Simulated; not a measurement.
A run of the program is set up as follows.

The input input.yaml:

```yaml
crystal:
  lattice:
    - [2.7458229106, 0.0, 0.0]
    - [-1.3729114553, 2.3779523948, 0.0]
    - [0.0, 0.0, 6.3409791168]
  atoms:
    - { symbol: Au, position: [0.3333333333, 0.6666666667, 0.997856] }
    - { symbol: Cu, position: [0.0, 0.0, 0.350923], spin: 0.6 }
    - { symbol: Ni, position: [0.6666666667, 0.3333333333, 0.651221], spin: 1.0 }
hamiltonian:
  xc: pbesol
  pseudopotentials: { kind: paw }
magnetization:
  spin_polarized: true
  initial_magnetization: 1.6
  spin_locking: { lock_magnetization: hard }
kpoints:
  mp_grid: { grid: [9, 9, 4] }
scf:
  occupations: { method: fermi_dirac, width: 0.05 }
  lower_state_search: "off"
output:
  forces: true
  stress: true
  eigenvalues: true
```

Potentials or basis: built-in PAW.

The run is started by

```sh
$ dft run input.yaml --threads 2 --pin off --max-ram 5632MiB --backend cpu --events-out ev --progress --plain --runs-dir out
```

(1) Predict the pressure.

(2) What does it give for the largest force?

## Answers

(1) -4.3 GPa.

(2) 0.043 eV/Å.

Caveat: the total moment is fixed, so each spin has its own Fermi level; the PAW data sets come from PBE, with cores solved anew for the run's functional, which leaves a small shift of forces and pressure; the thresholds are loose for stress.

Time and hardware: the PBEsol single point behind this (3 atoms in its input) took 19 s on 2 threads of Intel Xeon at 2.5 GHz (Skylake/Cascade Lake), with a peak memory of 0.41 GiB. The host was shared, and the program was a development build.
